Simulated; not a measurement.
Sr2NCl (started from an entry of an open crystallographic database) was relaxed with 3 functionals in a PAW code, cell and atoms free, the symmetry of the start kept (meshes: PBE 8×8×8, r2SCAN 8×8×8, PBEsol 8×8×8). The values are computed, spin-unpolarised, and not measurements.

The PBE result:
```cif
data_structure
_symmetry_space_group_name_H-M 'R-3m:H'
_symmetry_Int_Tables_number 166
_cell_length_a 3.9070
_cell_length_b 3.9070
_cell_length_c 21.2993
_cell_angle_alpha 90.000
_cell_angle_beta 90.000
_cell_angle_gamma 120.000
_cell_volume 281.57
loop_
_atom_site_label
_atom_site_type_symbol
_atom_site_symmetry_multiplicity
_atom_site_Wyckoff_symbol
_atom_site_fract_x
_atom_site_fract_y
_atom_site_fract_z
_atom_site_occupancy
Sr1 Sr 6 c 0.00000 0.00000 0.22992 1
N1 N 3 b 0.33333 0.66667 0.16667 1
Cl1 Cl 3 a 0.00000 0.00000 0.00000 1
```

Space group R-3m (No. 166), trigonal; a = 3.907 Å, c = 21.299 Å in the conventional setting, 23.46 Å³ an atom. Sr has 3 N at 2.63 Å and 3 Cl at 3.15 Å; N has 6 Sr at 2.63 Å; Cl has 6 Sr at 3.15 Å.

Q: Order the functionals by the relaxed volume, smallest first.
A. PBE
B. PBEsol
C. r2SCAN

A: B (22.34 Å³/atom), C (23.03 Å³/atom), A (23.46 Å³/atom).

Q: What lattice does r2SCAN give?

A: a = 3.889 Å, c = 21.102 Å; the volume differs by -1.9 % from PBE's. Sr has 3 N at 2.61 Å and 3 Cl at 3.13 Å; N has 6 Sr at 2.61 Å; Cl has 6 Sr at 3.13 Å.

Q: What lattice does PBEsol give?

A: a = 3.847 Å, c = 20.920 Å; the volume differs by -4.8 % from PBE's. Around Sr lie 3 N at 2.59 Å and 3 Cl at 3.09 Å; around N lie 6 Sr at 2.59 Å; around Cl lie 6 Sr at 3.09 Å.

Q: Held at the r2SCAN cell, what mean stress does PBE find, and does its sign point to its own minimum?

A: Yes. PBE +0.98 GPa, and its relaxed volume is +1.9 % from r2SCAN's. Compression counts positive, so a positive stress asks for a larger cell.

Wall time of the runs with 4 atoms in the input: PBE band structure, 4.8 s; PBE relaxation, 15 s; PBEsol relaxation, 22 s; r2SCAN relaxation, 52 s. They ran on 2 threads of Arm Neoverse V2. Launch command: `dft run input.yaml --threads 2 --pin off --max-ram 2211MiB --backend cpu --events-out ev --progress --plain --runs-dir out`. Each time covers all that its run computed. The hosts were shared with other jobs. The program was a development build.
